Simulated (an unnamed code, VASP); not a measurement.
**TiS in VASP and in the unnamed code**

INCAR

```
ALGO = Normal ; EDIFF = 1E-7
ENCUT = 520 ; GGA = PE
ISIF = 2 ; ISMEAR = -1
LASPH = T ; LCHARG = T
LELF = T ; LREAL = F
LVHAR = T ; LWAVE = F
NBANDS = 16 ; NELM = 60
PREC = Accurate ; SIGMA = 0.04
```

The input KPOINTS:

```
k-points
0
Gamma
  4 4 3
```

The input POSCAR:

```
TiS
1.0
    3.2671707815      0.0000000000      0.0000000000
   -1.6335853908      2.8294528953      0.0000000000
    0.0000000000      0.0000000000      3.2170621100
Ti S
1 1
Direct
    0.6666666667      0.3333333333      0.0000000000
    0.0000000000      0.0000000000      0.5000000000
```

File input.yaml:

```yaml
crystal:
  lattice:
    - [3.2671707815, 0.0, 0.0]
    - [-1.6335853908, 2.8294528953, 0.0]
    - [0.0, 0.0, 3.21706211]
  atoms:
    - { symbol: Ti, position: [0.6666666667, 0.3333333333, 0.0] }
    - { symbol: S, position: [0.0, 0.0, 0.5] }
kpoints:
  mp_grid: { grid: [4, 4, 3] }
scf:
  occupations: { method: fermi_dirac, width: 0.04 }
hamiltonian:
  xc: pbe
  pseudopotentials: { kind: all_electron, lapw: { basis_error: 0.002 } }
output:
  forces: true
  stress: true
  eigenvalues: true
```

The cell comes from a database or a generator and needn't be the stable form of this composition.

Alike in both runs: task single point; functional PBE; k mesh 4 × 4 × 3; occupations fermi-dirac, width 0.04 eV; no spin polarisation.

|  | VASP | unnamed code |
| --- | --- | --- |
| version | VASP 6.6.1 | unnamed code |
| potentials or method | VASP PAW PBE potentials, release 64 (Ti_sv, S) | all-electron LAPW, scalar-relativistic |
| plane-wave cutoff (eV) | 520 | see its input |

|  | VASP | unnamed code | unnamed code less VASP |
| --- | --- | --- | --- |
| gap on the k mesh at the Fermi level (eV) | none | none | - |
| pressure (GPa) | 0.9 | 0.9 | -0.04 |
| largest component of the traceless stress (GPa) | 2.48 | 2.52 | +0.038 |

A gap of «none» marks a metal or a gap that the smearing closes. The unnamed code ran all-electron here, so the differences hold the error of VASP's frozen core and of both bases.

Caveats: the k mesh is coarse (spacing up to 0.65 Å⁻¹), so the values aren't converged.

Time and hardware:

- unnamed code: 5.3 s of wall time on 1 thread of an Intel Xeon Platinum 8488C (Sapphire Rapids), started by `dft run input.yaml --threads 1 --pin off --max-ram 2560MiB --backend cpu --events-out ev --progress --plain --runs-dir out`.

Each time is that of a single run on a shared host, so it is rough. A run may also have computed things that aren't shown. The unnamed code was a development build. These times show the scale of the cost.
